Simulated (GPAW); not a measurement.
Here is a GPAW 26.7.0 calculation.

The input run.py:

```python
from ase.calculators.mixing import SumCalculator
from ase.eos import EquationOfState
from ase.io import Trajectory, read
from ase.units import GPa
from dftd3.ase import DFTD3
from gpaw import GPAW, PW

atoms = read('Au.cif')

traj = Trajectory('eos.traj', 'w')
volumes, energies = [], []
for x in [0.94, 0.96, 0.98, 1.0, 1.02, 1.04, 1.06]:
    a = atoms.copy()
    a.set_cell(atoms.cell * x**(1 / 3), scale_atoms=True)
    calc = GPAW(mode=PW(600),
                xc='MGGA_X_SCAN+MGGA_C_SCAN',
                kpts={'size': (11, 11, 11), 'gamma': True},
                occupations={'name': 'fermi-dirac', 'width': 0.05},
                nbands=14,
                convergence={'density': 1e-05, 'energy': 1e-05},
                maxiter=150,
                txt=f'eos-{x:.2f}.txt')
    a.calc = SumCalculator([calc, DFTD3(method='scan', damping='d3zero')])
    energies.append(a.get_potential_energy())
    volumes.append(a.get_volume())
    p = -a.get_stress()[:3].mean() / GPa
    calc.write(f'eos-{x:.2f}.gpw')
    traj.write(a)
    print(f'{x:.2f} {volumes[-1]:10.4f} A^3 {energies[-1]:14.6f} eV {p:9.3f} GPa', flush=True)

v0, e0, B = EquationOfState(volumes, energies, eos='birchmurnaghan').fit()
print(f'V0 = {v0:.4f} A^3, E0 = {e0:.6f} eV, B0 = {B / GPa:.2f} GPa')
```

Au.cif

```cif
data_Au
_cell_length_a 2.87792460
_cell_length_b 2.87792460
_cell_length_c 2.87792460
_cell_angle_alpha 60.00000000
_cell_angle_beta 60.00000000
_cell_angle_gamma 60.00000000
_space_group_name_H-M_alt 'P1'
_space_group_name_Hall 'P 1'
_space_group_IT_number 1
loop_
_space_group_symop_operation_xyz
'x,y,z'
loop_
_atom_site_label
_atom_site_type_symbol
_atom_site_symmetry_multiplicity
_atom_site_Wyckoff_symbol
_atom_site_fract_x
_atom_site_fract_y
_atom_site_fract_z
_atom_site_occupancy
Au1 Au 1 a 0.0000000000 0.0000000000 0.0000000000 1
```

Potentials or basis: GPAW PAW data sets (gpaw-data 1.2.1), pw.

The run is started by

```console
$ OMP_NUM_THREADS=1 python run.py
```

Problem. Predict the equilibrium volume.

Solution. 17.21 Å³/atom (rough: see the caveat).

Problem. Predict the bulk modulus.

Solution. 175 GPa (rough).

Energy against volume, from the lowest point:
| volume (Å³/atom) | energy (meV/atom) |
| --- | --- |
| 15.843 | 72.64 |
| 16.181 | 39.24 |
| 16.518 | 17.02 |
| 16.855 | 4.32 |
| 17.192 | 0.00 |
| 17.529 | 3.00 |
| 17.866 | 12.40 |

Caveat: with this Au data set, volumes or pressures lay over 1.5 % or 2 GPa off other programs in two to four cells of ten; the PAW data sets were made with another functional, which shifts forces and pressure a little. The run has no spin-orbit coupling, so splittings on Au are missing.

Run time: the SCAN+D3 equation of state behind this took 2.5 min (wall time) on one thread of Intel Xeon Platinum 8488C (Sapphire Rapids). The host was shared with other jobs.
